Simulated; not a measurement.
Input for the program (plane-wave DFT, PAW):

```yaml
crystal:
  lattice:
    - [2.2785, 1.3154925883, 13.958]
    - [-2.2785, 1.3154925883, 13.958]
    - [0.0, -2.6309851767, 13.958]
  atoms:
    - { symbol: Pb, position: [0.0, 0.0, 0.0] }
    - { symbol: Pb, position: [0.5, 0.5, 0.5] }
    - { symbol: I, position: [0.123, 0.123, 0.123] }
    - { symbol: I, position: [0.877, 0.877, 0.877] }
    - { symbol: I, position: [0.289, 0.289, 0.289] }
    - { symbol: I, position: [0.711, 0.711, 0.711] }
basis:
  ecutwfc: 420
kpoints:
  mp_grid: { grid: [9, 9, 9] }
hamiltonian:
  xc: pbe
scf:
  occupations: { method: gaussian, width: 0.02 }
output:
  forces: true
  stress: true
  eigenvalues: true
  write_density: true
  write_potential: true
  elf: true
  volumetric_format: npy
relax:
  adjacent_minimum: "off"
  f_tol: 0.005
  max_steps: 80
  cell: { stress_tol: 0.05 }
```

Run as
```bash
dft run input.yaml --threads 1 --pin off --max-ram 2560MiB --backend cpu --events-out ev --progress --plain --runs-dir out
```

Method: DFT PBE, scalar-relativistic, plane waves, PAW.

From the run's log, abridged:

```
Pseudopotentials: kind: paw
Pseudopotential: Pb, paw, valence charge 14, recommended cutoff 420 eV (normal)
Pseudopotential: I, paw, valence charge 17, recommended cutoff 420 eV (normal)
Functional definition: PBE
Crystal: 6 atoms, lattice volume = 251.022 Å³
Basis set: ecut = 420 eV, 4919 PW (Γ), FFT grids on a1−a2, a2, −a2+a3, exchange–correlation on 64×192×64 points (8 copies of the dense FFT grid, shifted against one another)
Bands: 58, of which v1, the nominal top of the filled ones, is band 48 counted from 1 (47 counted from 0)
Symmetry: 12 space group operations
Space group: R-3m (ITA 166), of the structure as read, at distance tolerance 6.3e-5 Å
k-points: 85 of 729
Initial density: superposition of atomic densities (neutral atoms: chi_scale 0, normalization atom), corrected by the library's trained network
Initial wavefunctions: pseudopotential atomic-orbital guess
Functional: x = pbe(κ = 0.804, μ = 0.21951497), c = pbe(β = 0.06672455)
SCF iter   1: F=—  HF=-53868.359657 eV  |F-HF|=—  |Δ(HF+E_count)|=         —  Δρ=6.42e-4  dr2=9.39e-4  ethr=1.77e-3  ⟨swp⟩=9.9  Hψ=22337  notcnv=0  defer=10
SCF iter   2: F=—  HF=-53868.357024 eV  |F-HF|=—  |Δ(HF+E_count)|=   2.63e-3  Δρ=4.59e-4  dr2=4.29e-4  ethr=9.78e-7  ⟨swp⟩=3.0  Hψ=12241  notcnv=0  defer=310
SCF iter   3: F=—  HF=-53868.357122 eV  |F-HF|=—  |Δ(HF+E_count)|=   9.81e-5  Δρ=2.67e-4  dr2=1.06e-4  ethr=4.47e-7  ⟨swp⟩=3.0  Hψ=8700  notcnv=0  defer=310
SCF iter   4: F=—  HF=-53868.357295 eV  |F-HF|=—  |Δ(HF+E_count)|=   1.73e-4  Δρ=4.58e-5  dr2=6.04e-6  ethr=1.11e-7  ⟨swp⟩=2.0  Hψ=8020  notcnv=0  defer=310
SCF iter   5: F=—  HF=-53868.357408 eV  |F-HF|=—  |Δ(HF+E_count)|=   1.13e-4  Δρ=3.09e-5  dr2=2.28e-6  ethr=6.30e-9  ⟨swp⟩=2.0  Hψ=6150  notcnv=0  defer=310
SCF iter   6: F=-53868.357408 eV  HF=-53868.357408 eV  |F-HF|=3.38e-8  |Δ(HF+E_count)|=   1.83e-7  Δρ=4.67e-6  dr2=5.33e-8  ethr=1.04e-10  ⟨swp⟩=16.1  Hψ=41472  notcnv=0
SCF 1 converged in 6 iterations: F = -53868.357408 eV  dr2 = 5.33e-8
relax step   1: F+E_penalty+E_count = -53868.35740810 eV  Δ(F+E_penalty+E_count) = +0.000e0 eV  max|allowed force component| = 2.438e-1 eV/Å  Δτ_max = 0.0000 Å  P = +1.895 GPa  Ω = 251.022 Å³  (6 SCF iters, dr2 threshold 1.00e-7 eV, accepted)
Crystal: 6 atoms, lattice volume = 275.867 Å³
Basis set: ecut = 420 eV, 5383 PW (Γ), FFT grids on a1−a2, a2, −a2+a3, exchange–correlation on 64×192×64 points (8 copies of the dense FFT grid, shifted against one another)
Initial density: handed on by an earlier stage of this run
Initial wavefunctions: those handed on with the density
SCF iter   1: F=—  HF=-53868.491699 eV  |F-HF|=—  |Δ(HF+E_count)|=         —  Δρ=2.54e-3  dr2=4.09e-2  ethr=4.41e-5  ⟨swp⟩=3.5  Hψ=29967  notcnv=0
SCF iter   2: F=—  HF=-53868.482209 eV  |F-HF|=—  |Δ(HF+E_count)|=   9.49e-3  Δρ=1.26e-3  dr2=3.29e-3  ethr=4.26e-5  ⟨swp⟩=3.8  Hψ=7543  notcnv=0
SCF iter   3: F=—  HF=-53868.481983 eV  |F-HF|=—  |Δ(HF+E_count)|=   2.25e-4  Δρ=5.40e-4  dr2=7.68e-4  ethr=3.43e-6  ⟨swp⟩=2.2  Hψ=6568  notcnv=0
SCF iter   4: F=—  HF=-53868.482101 eV  |F-HF|=—  |Δ(HF+E_count)|=   1.18e-4  Δρ=9.76e-5  dr2=2.76e-5  ethr=8.00e-7  ⟨swp⟩=2.0  Hψ=6535  notcnv=0
SCF iter   5: F=—  HF=-53868.482217 eV  |F-HF|=—  |Δ(HF+E_count)|=   1.15e-4  Δρ=3.02e-5  dr2=2.56e-6  ethr=2.88e-8  ⟨swp⟩=2.0  Hψ=9010  notcnv=0
SCF iter   6: F=-53868.482224 eV  HF=-53868.482224 eV  |F-HF|=3.12e-7  |Δ(HF+E_count)|=   6.95e-6  Δρ=7.49e-6  dr2=1.49e-7  ethr=6.25e-10  ⟨swp⟩=15.0  Hψ=45279  notcnv=0
SCF 2 converged in 6 iterations: F = -53868.482224 eV  dr2 = 1.49e-7
  Residual-converged pass: ⟨swp⟩=1.0  Hψ=5272  notcnv=0  max |occ|·‖R‖ = 7.0e-9 eV (tolerance 1.0e-8 eV) dr2=1.49e-7  dr2_onsite=3.18e-8  max |Δocc| = 0.0e0
relax step   2: F+E_penalty+E_count = -53868.48222397 eV  Δ(F+E_penalty+E_count) = -1.248e-1 eV  max|allowed force component| = 5.888e-2 eV/Å  Δτ_max = 0.1019 Å  P = +0.342 GPa  Ω = 275.867 Å³  energy of the carried Pulay correction = -2.414e-3 eV  (6 SCF iters, dr2 threshold 6.00e-7 eV, accepted)
Crystal: 6 atoms, lattice volume = 282.202 Å³
Basis set: ecut = 420 eV, 5515 PW (Γ), FFT grids on a1−a2, a2, −a2+a3, exchange–correlation on 64×192×64 points (8 copies of the dense FFT grid, shifted against one another)
SCF iter   1: F=—  HF=-53868.491419 eV  |F-HF|=—  |Δ(HF+E_count)|=         —  Δρ=5.94e-4  dr2=1.74e-3  ethr=1.87e-6  ⟨swp⟩=3.6  Hψ=31298  notcnv=0
SCF iter   2: F=—  HF=-53868.491076 eV  |F-HF|=—  |Δ(HF+E_count)|=   3.42e-4  Δρ=2.96e-4  dr2=1.59e-4  ethr=1.82e-6  ⟨swp⟩=2.1  Hψ=6142  notcnv=0
SCF iter   3: F=—  HF=-53868.491192 eV  |F-HF|=—  |Δ(HF+E_count)|=   1.16e-4  Δρ=1.31e-4  dr2=3.94e-5  ethr=1.65e-7  ⟨swp⟩=1.7  Hψ=5729  notcnv=0
SCF iter   4: F=—  HF=-53868.491209 eV  |F-HF|=—  |Δ(HF+E_count)|=   1.69e-5  Δρ=2.34e-5  dr2=1.42e-6  ethr=4.10e-8  ⟨swp⟩=2.0  Hψ=6225  notcnv=0
SCF iter   5: F=-53868.491210 eV  HF=-53868.491210 eV  |F-HF|=3.12e-7  |Δ(HF+E_count)|=   1.25e-6  Δρ=6.82e-6  dr2=1.47e-7  ethr=6.25e-10  ⟨swp⟩=13.9  Hψ=40471  notcnv=0
SCF 3 converged in 5 iterations: F = -53868.491210 eV  dr2 = 1.47e-7
relax step   3: F+E_penalty+E_count = -53868.49121043 eV  Δ(F+E_penalty+E_count) = -8.986e-3 eV  max|allowed force component| = 1.471e-2 eV/Å  Δτ_max = 0.0256 Å  P = +0.044 GPa  Ω = 282.202 Å³  energy of the carried Pulay correction = -2.994e-3 eV  (5 SCF iters, dr2 threshold 6.00e-7 eV, accepted)
Crystal: 6 atoms, lattice volume = 284.228 Å³
Basis set: ecut = 420 eV, 5545 PW (Γ), FFT grids on a1−a2, a2, −a2+a3, exchange–correlation on 64×192×64 points (8 copies of the dense FFT grid, shifted against one another)
SCF iter   1: F=—  HF=-53868.493953 eV  |F-HF|=—  |Δ(HF+E_count)|=         —  Δρ=2.98e-4  dr2=1.19e-4  ethr=3.21e-7  ⟨swp⟩=3.3  Hψ=30546  notcnv=0
SCF iter   2: F=—  HF=-53868.493964 eV  |F-HF|=—  |Δ(HF+E_count)|=   1.01e-5  Δρ=1.57e-4  dr2=3.06e-5  ethr=1.24e-7  ⟨swp⟩=2.3  Hψ=9028  notcnv=0
SCF iter   3: F=—  HF=-53868.494088 eV  |F-HF|=—  |Δ(HF+E_count)|=   1.25e-4  Δρ=3.05e-5  dr2=3.06e-6  ethr=3.19e-8  ⟨swp⟩=2.0  Hψ=6108  notcnv=0
SCF iter   4: F=—  HF=-53868.494091 eV  |F-HF|=—  |Δ(HF+E_count)|=   2.42e-6  Δρ=7.41e-6  dr2=2.31e-7  ethr=3.19e-9  ⟨swp⟩=3.0  Hψ=8994  notcnv=0
SCF iter   5: F=-53868.494091 eV  HF=-53868.494091 eV  |F-HF|=9.01e-9  |Δ(HF+E_count)|=   3.52e-7  Δρ=2.26e-6  dr2=2.12e-8  ethr=9.64e-11  ⟨swp⟩=12.6  Hψ=35344  notcnv=0
SCF 4 converged in 5 iterations: F = -53868.494091 eV  dr2 = 2.12e-8
relax step   4: F+E_penalty+E_count = -53868.49409124 eV  Δ(F+E_penalty+E_count) = -2.881e-3 eV  max|allowed force component| = 9.669e-3 eV/Å  Δτ_max = 0.0134 Å  P = +0.021 GPa  Ω = 284.228 Å³  energy of the carried Pulay correction = -3.177e-3 eV  (5 SCF iters, dr2 threshold 9.25e-8 eV, accepted)
Crystal: 6 atoms, lattice volume = 291.116 Å³
Basis set: ecut = 420 eV, 5673 PW (Γ), FFT grids on a1−a2, a2, −a2+a3, exchange–correlation on 64×192×64 points (8 copies of the dense FFT grid, shifted against one another)
SCF iter   1: F=—  HF=-53868.498045 eV  |F-HF|=—  |Δ(HF+E_count)|=         —  Δρ=1.11e-3  dr2=1.49e-3  ethr=1.60e-6  ⟨swp⟩=3.6  Hψ=32472  notcnv=0
SCF iter   2: F=—  HF=-53868.498196 eV  |F-HF|=—  |Δ(HF+E_count)|=   1.51e-4  Δρ=5.84e-4  dr2=3.82e-4  ethr=1.55e-6  ⟨swp⟩=2.0  Hψ=9010  notcnv=0
SCF iter   3: F=—  HF=-53868.498399 eV  |F-HF|=—  |Δ(HF+E_count)|=   2.03e-4  Δρ=8.90e-5  dr2=2.67e-5  ethr=3.98e-7  ⟨swp⟩=2.0  Hψ=6163  notcnv=0
SCF iter   4: F=—  HF=-53868.498513 eV  |F-HF|=—  |Δ(HF+E_count)|=   1.14e-4  Δρ=2.39e-5  dr2=2.50e-6  ethr=2.78e-8  ⟨swp⟩=2.3  Hψ=7908  notcnv=0
SCF iter   5: F=—  HF=-53868.498516 eV  |F-HF|=—  |Δ(HF+E_count)|=   3.52e-6  Δρ=7.58e-6  dr2=3.13e-7  ethr=2.60e-9  ⟨swp⟩=2.1  Hψ=6771  notcnv=0
SCF iter   6: F=-53868.498516 eV  HF=-53868.498516 eV  |F-HF|=2.40e-8  |Δ(HF+E_count)|=   1.27e-7  Δρ=1.99e-6  dr2=1.19e-8  ethr=4.91e-11  ⟨swp⟩=12.7  Hψ=38986  notcnv=0
SCF 5 converged in 6 iterations: F = -53868.498516 eV  dr2 = 1.19e-8
relax step   5: F+E_penalty+E_count = -53868.49851621 eV  Δ(F+E_penalty+E_count) = -4.425e-3 eV  max|allowed force component| = 5.247e-3 eV/Å  Δτ_max = 0.0438 Å  P = +0.015 GPa  Ω = 291.116 Å³  energy of the carried Pulay correction = -3.787e-3 eV  (6 SCF iters, dr2 threshold 4.72e-8 eV, accepted)
Crystal: 6 atoms, lattice volume = 291.769 Å³
Basis set: ecut = 420 eV, 5703 PW (Γ), FFT grids on a1−a2, a2, −a2+a3, exchange–correlation on 64×192×64 points (8 copies of the dense FFT grid, shifted against one another)
SCF iter   1: F=—  HF=-53868.498404 eV  |F-HF|=—  |Δ(HF+E_count)|=         —  Δρ=8.78e-5  dr2=1.19e-5  ethr=7.17e-8  ⟨swp⟩=3.8  Hψ=27347  notcnv=0
SCF iter   2: F=—  HF=-53868.498388 eV  |F-HF|=—  |Δ(HF+E_count)|=   1.62e-5  Δρ=4.60e-5  dr2=2.90e-6  ethr=1.24e-8  ⟨swp⟩=2.9  Hψ=8716  notcnv=0
SCF iter   3: F=—  HF=-53868.498502 eV  |F-HF|=—  |Δ(HF+E_count)|=   1.15e-4  Δρ=1.02e-5  dr2=3.36e-7  ethr=3.02e-9  ⟨swp⟩=2.0  Hψ=6092  notcnv=0
SCF iter   4: F=—  HF=-53868.498503 eV  |F-HF|=—  |Δ(HF+E_count)|=   2.51e-7  Δρ=2.31e-6  dr2=2.22e-8  ethr=3.50e-10  ⟨swp⟩=2.9  Hψ=8859  notcnv=0
SCF iter   5: F=—  HF=-53868.498503 eV  |F-HF|=—  |Δ(HF+E_count)|=   3.11e-8  Δρ=7.35e-7  dr2=2.10e-9  ethr=2.31e-11  ⟨swp⟩=2.0  Hψ=6575  notcnv=0
SCF iter   6: F=-53868.498503 eV  HF=-53868.498503 eV  |F-HF|=2.33e-10  |Δ(HF+E_count)|=   1.57e-9  Δρ=2.01e-7  dr2=1.21e-10  ethr=1.79e-12  ⟨swp⟩=9.2  Hψ=28261  notcnv=0
SCF 6 converged in 6 iterations: F = -53868.498503 eV  dr2 = 1.21e-10
relax step   6: F+E_penalty+E_count = -53868.49850269 eV  Δ(F+E_penalty+E_count) = +1.352e-5 eV  max|allowed force component| = 5.607e-4 eV/Å  Δτ_max = 0.0039 Å  P = +0.003 GPa  Ω = 291.769 Å³  energy of the carried Pulay correction = -3.844e-3 eV  (6 SCF iters, dr2 threshold 1.72e-9 eV, accepted)
Basis set: ecut = 420 eV, 5703 PW (Γ), FFT grids on a1−a2, a2, −a2+a3, exchange–correlation on 64×216×64 points (8 copies of the dense FFT grid, shifted against one another)
Initial wavefunctions: pseudopotential atomic-orbital guess (no wavefunctions were taken with the density)
SCF iter   1: F=—  HF=-53868.416619 eV  |F-HF|=—  |Δ(HF+E_count)|=         —  Δρ=1.27e-3  dr2=2.89e-4  ethr=1.27e-6  ⟨swp⟩=3.9  Hψ=35650  notcnv=0
SCF iter   2: F=—  HF=-53868.471976 eV  |F-HF|=—  |Δ(HF+E_count)|=   5.54e-2  Δρ=6.39e-4  dr2=5.36e-5  ethr=3.01e-7  ⟨swp⟩=4.8  Hψ=9625  notcnv=0  defer=8
SCF iter   3: F=—  HF=-53868.494244 eV  |F-HF|=—  |Δ(HF+E_count)|=   2.23e-2  Δρ=3.02e-4  dr2=1.78e-5  ethr=5.58e-8  ⟨swp⟩=3.8  Hψ=9097  notcnv=0  defer=25
SCF iter   4: F=—  HF=-53868.502672 eV  |F-HF|=—  |Δ(HF+E_count)|=   8.43e-3  Δρ=4.22e-5  dr2=2.74e-6  ethr=1.85e-8  ⟨swp⟩=2.7  Hψ=7386  notcnv=0  defer=36
SCF iter   5: F=—  HF=-53868.502957 eV  |F-HF|=—  |Δ(HF+E_count)|=   2.85e-4  Δρ=6.65e-6  dr2=3.49e-7  ethr=2.85e-9  ⟨swp⟩=2.0  Hψ=6175  notcnv=0  defer=36
SCF iter   6: F=—  HF=-53868.502959 eV  |F-HF|=—  |Δ(HF+E_count)|=   1.40e-6  Δρ=2.28e-6  dr2=8.69e-8  ethr=3.63e-10  ⟨swp⟩=2.0  Hψ=6361  notcnv=0  defer=36
SCF iter   7: F=—  HF=-53868.502959 eV  |F-HF|=—  |Δ(HF+E_count)|=   8.17e-8  Δρ=9.18e-7  dr2=1.69e-8  ethr=9.05e-11  ⟨swp⟩=2.0  Hψ=5902  notcnv=0  defer=36
SCF iter   8: F=—  HF=-53868.502959 eV  |F-HF|=—  |Δ(HF+E_count)|=   1.01e-8  Δρ=2.55e-7  dr2=1.32e-9  ethr=1.76e-11  ⟨swp⟩=2.0  Hψ=5916  notcnv=0  defer=36
SCF iter   9: F=-53868.502959 eV  HF=-53868.502959 eV  |F-HF|=4.37e-11  |Δ(HF+E_count)|=  4.07e-10  Δρ=7.68e-8  dr2=2.74e-11  ethr=1.00e-12  ⟨swp⟩=8.8  Hψ=27018  notcnv=0
SCF 7 converged in 9 iterations: F = -53868.502959 eV  dr2 = 2.74e-11
SCF converged after 9 iterations
Free energy (F): -53868.502959 eV
Harris-Foulkes:  -53868.502959 eV  (|F-HF|=4.37e-11)
Internal energy: -53868.502959 eV  (E = F + TS)
E sigma→0 (E₀):  -53868.502959 eV
Fermi energy:    4.474827 eV
--- Per-component energies (eV) ---
  E_band       = -1889.947708
  E_kinetic    = 1324.590130
  E_local      = -12367.212808  (includes V_loc(G=0)·N_el)
  E_nonlocal   = 336.074322
  E_hartree    = 5959.056119
  E_xc         = -952.481072
  E_vxc        = -776.696511  (∫ρ·V_xc dr)
  E_paw        = -40069.837353  (= ΣΔE_a)
  E_vpaw       = -2324.815107  (= ΣTr[D̂ρ^β])
  E_aug_tail   = 0.000101  (compensation charges beyond the density's cutoff)
  E_ewald      = -8098.692398
  E_smearing   =  0.000000  (= −TS)
--- Forces (eV/Å), atoms counted from 1 ---
  atom   1  Pb     0.00000000     0.00000000     0.00000000
  atom   2  Pb     0.00000000     0.00000000     0.00000000
  atom   3  I      0.00000000     0.00000000     0.00057567
  atom   4  I      0.00000000     0.00000000    -0.00057567
  atom   5  I      0.00000000     0.00000000    -0.00032072
  atom   6  I      0.00000000     0.00000000     0.00032072
--- Stress (GPa, compression-positive) ---
        0.004710       0.000000       0.000000
        0.000000       0.004710       0.000000
        0.000000       0.000000       0.045934
  P = ⅓ Tr σ = 0.0185 GPa (0.185 kbar)
--- Band table (eV; the first three rows and the last of 85) ---
  k-point 0: bands = ["-40.2660", "-40.2660", "-40.2660", "-40.2660", "-40.2634", "-40.2634", "-40.2633", "-40.2633", "-40.2622", "-40.2622", "-40.2621", "-40.2621", "-40.2620", "-40.2620", "-40.2595", "-40.2595", "-40.2594", "-40.2594", "-40.2580", "-40.2580", "-12.6598", "-12.6598", "-12.6562", "-12.6562", "-12.6538", "-12.6503", "-12.6458", "-12.6458", "-12.6422", "-12.6422", "-8.3684", "-8.3227", "-7.8992", "-7.8377", "-3.2765", "-3.2235", "2.0851", "2.4762", "2.4762", "2.5203", "2.5203", "2.5710", "2.6854", "2.6984", "2.6984", "2.7500", "2.7500", "3.1822", "5.6939", "5.8255", "6.6713", "6.6713", "6.7042", "6.7042", "9.3638", "10.1692", "10.5697", "11.0331"]
  k-point 1: bands = ["-40.2660", "-40.2660", "-40.2660", "-40.2660", "-40.2634", "-40.2634", "-40.2633", "-40.2633", "-40.2622", "-40.2621", "-40.2621", "-40.2621", "-40.2620", "-40.2619", "-40.2595", "-40.2595", "-40.2594", "-40.2594", "-40.2580", "-40.2580", "-12.6631", "-12.6596", "-12.6588", "-12.6552", "-12.6528", "-12.6492", "-12.6463", "-12.6452", "-12.6427", "-12.6416", "-8.3216", "-8.2774", "-7.8735", "-7.8153", "-3.3223", "-3.2809", "1.9167", "2.1112", "2.1420", "2.3245", "2.3628", "2.4377", "2.4563", "2.7346", "2.7458", "2.7846", "3.0646", "3.2521", "6.0166", "6.1165", "6.6023", "6.7522", "6.7834", "6.8206", "9.8173", "10.2042", "10.3182", "10.5126"]
  k-point 2: bands = ["-40.2660", "-40.2660", "-40.2660", "-40.2660", "-40.2634", "-40.2634", "-40.2634", "-40.2633", "-40.2621", "-40.2621", "-40.2621", "-40.2621", "-40.2620", "-40.2619", "-40.2595", "-40.2595", "-40.2594", "-40.2594", "-40.2580", "-40.2580", "-12.6720", "-12.6684", "-12.6572", "-12.6536", "-12.6510", "-12.6474", "-12.6464", "-12.6428", "-12.6428", "-12.6392", "-8.1928", "-8.1540", "-7.8099", "-7.7618", "-3.4557", "-3.4391", "1.3473", "1.5122", "1.9567", "2.0586", "2.0863", "2.1035", "2.2444", "2.7288", "2.7370", "2.7707", "3.1487", "3.2187", "6.1978", "6.4692", "7.0245", "7.0489", "7.0684", "7.1752", "9.7063", "9.7656", "10.0612", "10.6580"]
  k-point 84: bands = ["-40.2660", "-40.2660", "-40.2660", "-40.2660", "-40.2634", "-40.2634", "-40.2633", "-40.2633", "-40.2622", "-40.2621", "-40.2621", "-40.2621", "-40.2620", "-40.2619", "-40.2595", "-40.2595", "-40.2594", "-40.2594", "-40.2580", "-40.2580", "-12.6631", "-12.6596", "-12.6588", "-12.6552", "-12.6528", "-12.6492", "-12.6463", "-12.6452", "-12.6427", "-12.6416", "-8.3030", "-8.2986", "-7.8456", "-7.8406", "-3.3039", "-3.2994", "1.9612", "1.9671", "2.3304", "2.3341", "2.3555", "2.3644", "2.5508", "2.5759", "2.7459", "2.7745", "3.1786", "3.1947", "6.0554", "6.0599", "6.6808", "6.6937", "6.7990", "6.8049", "9.9349", "9.9821", "10.4256", "10.5539"]
--- Relaxed structure (6 steps of the walk, 6 accepted, 1 SCFs on fresh bases) ---
  F+E_penalty+E_count = -53868.50295891 eV   max|allowed force component| = 5.757e-4 eV/Å   (the final SCF, on the basis selected at the relaxed cell)
  cell:  # Å, volume = 291.7692 Å³
    - [2.33871528, 1.35025789, 15.39905661]
    - [-2.33871528, 1.35025789, 15.39905661]
    - [0.0, -2.70051579, 15.39905661]
  atoms:
    - { symbol: Pb, position: [0.0, 0.0, 0.0] }
    - { symbol: Pb, position: [0.49999999, 0.49999999, 0.49999999] }
    - { symbol: I, position: [0.12648827, 0.12648827, 0.12648827] }
    - { symbol: I, position: [0.87351172, 0.87351172, 0.87351172] }
    - { symbol: I, position: [0.29315710, 0.29315710, 0.29315710] }
    - { symbol: I, position: [0.70684289, 0.70684289, 0.70684289] }
```

The relaxation met its thresholds.

It took 12 min on 1 thread of Arm Neoverse V1, on a shared host, peak memory 1.1 GiB.

Spin–orbit coupling is left out, which can shift energies with elements as heavy as these. The cell holds layers, and where no dispersion correction was added their binding is poorly described.